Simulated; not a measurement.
A run of the program is set up as follows.

File input.yaml:

```yaml
crystal:
  lattice:
    - [0.0, 2.3268543819, 2.3268543819]
    - [2.3268543819, 0.0, 2.3268543819]
    - [2.3268543819, 2.3268543819, 0.0]
  atoms:
    - { symbol: O, position: [0.0, 0.0, 0.0] }
    - { symbol: Li, position: [0.25, 0.25, 0.25] }
    - { symbol: Li, position: [0.75, 0.75, 0.75] }
hamiltonian:
  xc: pbesol
  pseudopotentials: { kind: paw }
kpoints:
  mp_grid: { grid: [10, 10, 10] }
scf:
  occupations: { method: fixed }
output:
  eigenvalues: true
dielectric:
  method: response
```

Potentials or basis: built-in PAW.

Command:

```console
$ dft run input.yaml --threads 2 --pin off --max-ram 5632MiB --backend cpu --events-out ev --progress --plain --runs-dir out
```

Problem. What does it give for the electronic dielectric tensor (diagonal)?

Solution. 2.96.

Problem. Estimate the Born charges (mean of the diagonal).

Solution. O -1.81; Li +0.91 e.

Problem. Estimate the band gap on the k mesh.

Solution. 4.79 eV, indirect (least direct gap 5.00 eV).

Electronic dielectric tensor:
```
2.96 0.00 0.00
0.00 2.96 0.00
0.00 0.00 2.96
```

 A k mesh can miss the band edges.

Time and hardware: a run of the calculation behind this (3 atoms in its input) needed 3.5 s on 2 threads of Arm Neoverse V1, with a peak memory of 0.34 GiB. The host was shared, and the program was a development build.
